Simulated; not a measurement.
**Equation of state of CdWO$_{4}$ and its gap**

A database entry relaxed whole under r2SCAN (P2/c):

```
Cd W O
1.0
     5.03716    0.00000    0.01102
     0.00000    5.89609    0.00000
    -0.11977    0.00000    5.06860
Cd W O
2 2 8
Direct
  0.50000 0.69284 0.25000
  0.50000 0.30716 0.75000
  0.00000 0.17823 0.25000
  0.00000 0.82177 0.75000
  0.20151 0.09590 0.94991
  0.79849 0.09590 0.55009
  0.79849 0.90410 0.05009
  0.20151 0.90410 0.44991
  0.24161 0.36954 0.38482
  0.75839 0.36954 0.11518
  0.75839 0.63046 0.61518
  0.24161 0.63046 0.88482
```

The cell was scaled uniformly, its shape held, and the atoms relaxed at each volume with plane-wave PAW DFT (r2SCAN, 500 eV, 4×4×4 Γ-centred mesh, fermi-dirac occupations of width 0.020 eV; no spin, no spin-orbit coupling). One row is withheld.

| volume (Å³/atom) | energy over the lowest (meV/atom) | pressure (GPa) | gap over mesh and path (eV) |
| --- | --- | --- | --- |
| 11.793 | 21.6 | 9.76 | 3.47 |
| 12.043 | 9.3 | 6.14 | 3.47 |
| 12.294 | 2.2 | 2.90 | 3.47 |
| 12.545 | 0.0 | 0.00 | 3.46 |
| 12.796 | 2.1 | -2.59 | 3.44 |
| 13.047 | ? | ? | ? |
| 13.298 | 17.1 | -6.81 | 3.39 |

Fit the pressures of the other rows to the third-order Birch-Murnaghan form.

With f = [(V₀/V)^(2/3) − 1]/2 and P = 3B₀f(1 + 2f)^(5/2)[1 + 3(B₀′ − 4)f/2], least squares gives V₀ = 12.55 Å³ an atom, B₀ = 135 GPa and B₀′ = 5.0; the rows miss the fit by 0.04 GPa. The slope of the energies differs from these pressures by less than 0.05 GPa.

How does the gap move with volume?

It runs from 3.47 eV at the smallest volume to 3.39 eV at the largest, not along one parabola: a band edge changes its place in the zone on the way, so no one slope is given.

What does the withheld row hold?

The fit gives -4.81 GPa at 13.047 Å³; the run gave -4.84 GPa and 7.9 meV an atom. Its gap is 3.42 eV.

Caveats: the shape of the cell was held, so B₀ is an upper bound where the axes differ in stiffness; 0 K, fixed nuclei; the symmetry was kept, and this need not be the phase that is stable at 0 K; one mesh for all volumes; r2SCAN gaps lie as a rule under measured ones; pressure is positive in compression.

Cost: 8 timed runs behind this (inputs of 12 atoms) took 11 to 27 s of wall time each (median 19 s), on 4 threads of AMD EPYC 9R45 (Zen 5). Launch command: `dft run input.yaml --threads 4 --pin off --max-ram 10240MiB --backend cpu --events-out ev --progress --plain --runs-dir out`. The hosts were shared with other jobs. The program was a development build.
